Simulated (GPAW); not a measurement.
Runs of GPAW 26.7.0 on GaN. The structure is hexagonal, space group P6_3mc (No. 186). The conventional cell has a = 3.180 Å, b = 3.180 Å, c = 5.166 Å, α = 90.00°, β = 90.00°, γ = 120.00°. Ga (site symmetry 3m) is surrounded by 4 N at 1.94 to 1.95 Å. N (site symmetry 3m) has 4 Ga at 1.94 to 1.95 Å as nearest neighbours. 

```tsv
task	level	potentials or basis	cell	k mesh	cutoff (eV)	smearing	optimizer	fmax	max steps	gap on the mesh (eV)	pressure (GPa)	relaxed volume (Å³/atom)	largest force (eV/Å)
relaxation of cell and atoms	PBE+D3(BJ)	GPAW PAW data sets (gpaw-data 1.2.1), pw	relaxed	7 × 7 × 4	800	fermi-dirac 0.05 eV	BFGS	0.02 eV/Å	40	(a)	-0.1	(c)	-
electron localisation function	PBEsol	PAW data sets generated in the run's folder for this functional, pw	as given	6 × 6 × 3	680	fermi-dirac 0.01 eV	-	-	-	2.03	7.2	-	0.18
relaxation of cell and atoms	AM05	PAW data sets generated in the run's folder for this functional, pw	relaxed	7 × 7 × 4	800	fermi-dirac 0.05 eV	LBFGS	0.02 eV/Å	100	1.84	-0.1	(b)	-
single point	PBE	GPAW PAW data sets (gpaw-data 1.2.1), pw	as given	10 × 10 × 5	800	fermi-dirac 0.05 eV	-	-	-	2.09	15.3	-	0.18
```

Alike in all rows: no spin polarisation.

Task: Fill in the values left out.

Result: (a) 1.73; (b) 11.81; (c) 11.92.

Caveats: the data sets keep Ga 3d, Li 1s and Be 1s frozen, and some such compounds lay over 1.5 % in volume off other programs; the real-space grid changes only in steps as the cell moves (some runs); the cutoff is short for stress and forces, so pressures can be off by a GPa or more (some runs); so large a pressure means that the cell lies far from this level's equilibrium, or that cutoff or potentials fall short (some runs).

A k mesh can miss the band edges, and the runs leave out spin-orbit coupling on Ga.

Cost: 4 timed runs behind this (inputs of 4 atoms) needed 9.9 s to 2.6 min of wall time each, on one thread of various AMD EPYC, Arm Neoverse and Intel Xeon processors. Of these: PBE single point, 48 s; PBE+D3(BJ) cell relaxation, 2 min; AM05 cell relaxation, 2.6 min. Each time covers all that its run computed. The hosts were shared with other jobs, which can slow a run.
